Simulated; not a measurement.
**Co4N (Pm-3m): equation of state**

One table from this session's results is given with a row withheld; the runs are named, their logs left out.

Program: an electronic-structure code. Level of theory: DFT PBE, scalar-relativistic, plane waves, PAW. These are calculated values, not measurements.

These runs use a low cutoff (300 eV) and a coarse mesh on purpose, to show what cheap settings give: their numbers aren't properties of the material.

### Starting point

Symmetry: Pm-3m, No. 221, cubic system. Conventional cell: a = 3.707 Å, b = 3.707 Å, c = 3.707 Å, α = 90.00°, β = 90.00°, γ = 90.00°. Around Co (site symmetry 4/mmm) lie 2 N at 1.85 Å. Around Co (site symmetry m-3m) lie 12 Co at 2.62 Å. N (site symmetry m-3m) is surrounded by 6 Co at 1.85 Å.

As a file:

```cif
data_structure
_symmetry_space_group_name_H-M 'Pm-3m'
_symmetry_Int_Tables_number 221
_cell_length_a 3.7071
_cell_length_b 3.7071
_cell_length_c 3.7071
_cell_angle_alpha 90.000
_cell_angle_beta 90.000
_cell_angle_gamma 90.000
_cell_volume 50.95
loop_
_atom_site_label
_atom_site_type_symbol
_atom_site_symmetry_multiplicity
_atom_site_Wyckoff_symbol
_atom_site_fract_x
_atom_site_fract_y
_atom_site_fract_z
_atom_site_occupancy
Co1 Co 3 d 0.50000 0.00000 0.00000 1
Co2 Co 1 b 0.50000 0.50000 0.50000 1
N1 N 1 a 0.00000 0.00000 0.00000 1
```

An earlier run at PBE left this cell at 10.189 Å³/atom and 0.04 GPa (6×6×6 mesh).

Volume factors to run: 0.980, 1.020, 0.960, 1.040.

Set-up of the first run:

File input.yaml:

```yaml
crystal:
  lattice:
    - [3.6822245833, 0.0, 0.0]
    - [0.0, 3.6822245833, 0.0]
    - [0.0, 0.0, 3.6822245833]
  atoms:
    - { symbol: Co, position: [0.5, 0.0, 0.0], spin: 1.5 }
    - { symbol: Co, position: [0.0, 0.5, 0.0], spin: 1.5 }
    - { symbol: Co, position: [0.0, 0.0, 0.5], spin: 1.5 }
    - { symbol: Co, position: [0.5, 0.5, 0.5], spin: 2.13 }
    - { symbol: "N", position: [0.0, 0.0, 0.0] }
basis:
  ecutwfc: 300
  ecutrho_ratio: 4
kpoints:
  mp_grid: { grid: [6, 6, 6] }
hamiltonian:
  xc: pbe
scf:
  occupations: { method: gaussian, width: 0.05 }
output:
  forces: true
  stress: true
  eigenvalues: true
  populations: true
magnetization:
  spin_polarized: true
```

Started as:

```console
$ dft run input.yaml --threads 1 --pin off --max-ram 2560MiB --backend cpu --events-out ev --progress --plain --runs-dir out
```

Steps of the session up to this table: Volume × 0.980; Volume × 1.020; At 0.960 of the relaxed volume; Scaling the volume by 1.040.

One table of the session follows, with a row left open; its other results are not shown here.

```
volume (Å³/atom)  energy (meV/atom)  pressure (GPa)  moment of atom 4 (μB)
           9.782              30.17           13.18                   1.92
           9.985                  ?               ?                      ?
          10.189               0.00            0.04                   1.94
          10.393              10.63           -5.05                   1.95
          10.597              27.13           -8.82                   1.96
```

Q: Estimate the row for volume (Å³/atom) = 9.985 from the others.

Worked estimate for «energy (meV/atom)». A straight line through the neighbours (9.782, 30.17) and (10.189, 0.00) gives 30.17 + (0.00 − 30.17) × (9.985 − 9.782) / (10.189 − 9.782) = 15.12; a parabola fitted to 3 rows on both sides gives 6.57.

As computed: energy (meV/atom): 10.40; pressure (GPa): 6.03; moment of atom 4 (μB): 1.93. In «energy (meV/atom)» the line misses by +4.72 and the parabola by -3.83.

volume (Å³/atom), energy (meV/atom) and a bar:
```
     9.78       30.2 ##############################
     9.99       10.4 ##########
    10.19        0.0 
    10.39       10.6 ###########
    10.60       27.1 ###########################
```

Limits of these values: Warnings in the runs' records: cutoff below recommended, stability check not made.

Timing: 5 of the runs behind this (inputs of 5 atoms) took 9.3 s to 1.7 min of wall time each (median 13 s), on one thread of Intel Xeon at 2.7 GHz. The hosts were shared with other jobs. The program was a development build.
